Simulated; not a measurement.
Runs of the program on MnS. The structure is cubic, space group Fm-3m (No. 225). Conventional cell: a = 5.209 Å, b = 5.209 Å, c = 5.209 Å, α = 90.00°, β = 90.00°, γ = 90.00°. Around Mn (site symmetry m-3m) lie 6 S at 2.60 Å. Around S (site symmetry m-3m) lie 6 Mn at 2.60 Å.

```tsv
task	level	cell	points for each segment of the path	gap on the mesh (eV)	pressure (GPa)	moment (μB)	relaxed volume (Å³/atom)
relaxation of cell and atoms	LDA	relaxed	-	none	0.0	(b)	(c)
band structure	RPBE	as given	14	none	0.6	4.77	-
relaxation of cell and atoms	PBEsol+D4	relaxed	-	none	0.0	3.94	14.45
band structure	LDA	as given	14	none	(a)	4.57	-
relaxation of cell and atoms	PBEsol	relaxed	-	none	0.0	3.98	14.85
```

Alike in all rows: potentials or basis built-in PAW; spin collinear, ferromagnetic start; k mesh 9 × 9 × 9; cutoff (eV) 420; smearing fermi-dirac 0.05 eV.

Q: Fill in the values left out.

A: (a) -11.6; (b) 3.63; (c) 13.87.

Caveats: a cell with one magnetic atom can't hold antiferromagnetic order, which such compounds often take; semilocal functionals often make such compounds metallic where correlation or magnetic order opens a gap, which also shifts bond lengths; the PAW data sets come from PBE, with cores solved anew for the run's functional, which leaves a small shift of forces and pressure; the volume moved by over 15 % (some runs); the plane-wave basis is chosen anew once the cell has moved, so the energies of steps on either side of that aren't comparable (some runs); the volume moved by -22 % from the deposited cell, more than functionals usually miss (some runs); the volume moved by -18 % from the deposited cell, more than functionals usually miss (some runs).

A gap of «none» marks a metal or a gap under the smearing width.

Runs at the PBE level aren't shown here.

Wall times with 2 atoms in the input: LDA band structure, 3.6 s; RPBE band structure, 3.8 s; PBEsol cell relaxation, 6.5 s; LDA cell relaxation, 11 s; PBEsol+D4 cell relaxation, 14 s. They ran on 2 threads of Arm Neoverse V1. Launch command: `dft run input.yaml --threads 2 --pin off --max-ram 5632MiB --backend cpu --events-out ev --progress --plain --runs-dir out`. This isn't a like-for-like benchmark. The hosts were shared with other jobs. The program was a development build.
